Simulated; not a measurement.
# AlN: strain energy, fitted

AlN, P6_3mc, a = 3.130 Å, c = 5.018 Å. The program: PBE, PAW, 420 eV, Γ-centred 12×12×6 mesh on 4 atoms, Gaussian smearing 0.02 eV; no spin polarisation. Series: biaxial strain in the a-b plane, c and atoms relaxed; x is the strain in per cent. y is the free energy over the unstrained cell, V0 = 10.645 Å³/atom.

| x (%) | y (meV/atom) |
| --- | --- |
| -4.5 | 66.66 |
| -3.0 | 28.67 |
| -1.5 | 6.93 |
| 0.0 | 0.00 |
| 1.5 | ? |
| 3.0 | 24.69 |
| 4.5 | 53.32 |

Problem. Fit y = c2 x² + c3 x³ to the other rows, turn c2 into a modulus, and predict the missing energy.

Solution. Least squares on the rows shown. y = 2.9628 x² − 0.073240 x³. In eV per unit strain² c2 is 29.63; M is the biaxial modulus (E = M V0 ε²): 29.63 × 160.2 / (10.645) = 446 GPa. At x = 1.5 the fit asked for gives 6.42 meV/atom. The run gave 6.42 meV/atom, the same to the digits shown.

Cost: 7 runs of about 3.4 core-minutes in all, on Arm Neoverse V1 (shared hosts).